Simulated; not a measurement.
Here is a calculation.

input

```
crystal:
  lattice:
    - [4.244, 0.0, 0.0]
    - [-2.122, 3.6754118137, 0.0]
    - [0.0, 0.0, 6.859]
  atoms:
    - { symbol: I, position: [0.6666666667, 0.3333333333, 0.7508] }
    - { symbol: I, position: [0.3333333333, 0.6666666667, 0.2492] }
    - { symbol: Cd, position: [0.0, 0.0, 0.0] }
hamiltonian:
  xc: hse06
  pseudopotentials: { kind: paw }
kpoints:
  mp_grid: { grid: [6, 6, 4] }
  band_path:
    path:
      - [[0.0, 0.0, 0.0], [0.5, 0.0, 0.0], [0.3333333333, 0.3333333333, 0.0], [0.0, 0.0, 0.0], [0.0, 0.0, 0.5], [0.5, 0.0, 0.5], [0.3333333333, 0.3333333333, 0.5], [0.0, 0.0, 0.5]]
      - [[0.5, 0.0, 0.5], [0.5, 0.0, 0.0]]
      - [[0.3333333333, 0.3333333333, 0.0], [0.3333333333, 0.3333333333, 0.5]]
    npoints: 4
scf:
  occupations: { method: fermi_dirac, width: 0.05 }
  n_extra_bands: 7
output:
  forces: true
  stress: true
  eigenvalues: true
  fatbands: false
```

Q: What does it give for the band gap on the k mesh?

A: 3.36 eV, indirect (least direct gap 3.66 eV).

Q: Estimate the band gap along the path.

A: 3.36 eV, indirect (least direct gap 3.66 eV).

Q: Estimate the pressure.

A: 1.1 GPa.

Q: Estimate the largest force.

A: 0.025 eV/Å.

Forces in eV/Å, atoms in the order of the input:
```
I    0.000  0.000  0.025
I    0.000  0.000 -0.025
Cd   0.000  0.000  0.000
```

Caveat: spin-orbit coupling is left out, which moves the levels of the heavy elements; this functional lacks dispersion, which binds the layers, so the pressure and a relaxed spacing across them are unreliable; the PAW data sets come from PBE, with cores solved anew for the run's functional, which leaves a small shift of forces and pressure; the thresholds are loose for stress.

Time and hardware: a run of the HSE06 band structure behind this (3 atoms in its input) took 94 s on one NVIDIA H100 GPU, with 2 threads of AMD EPYC 7R13 (Zen 3). The host was shared with other jobs. The program was a development build.
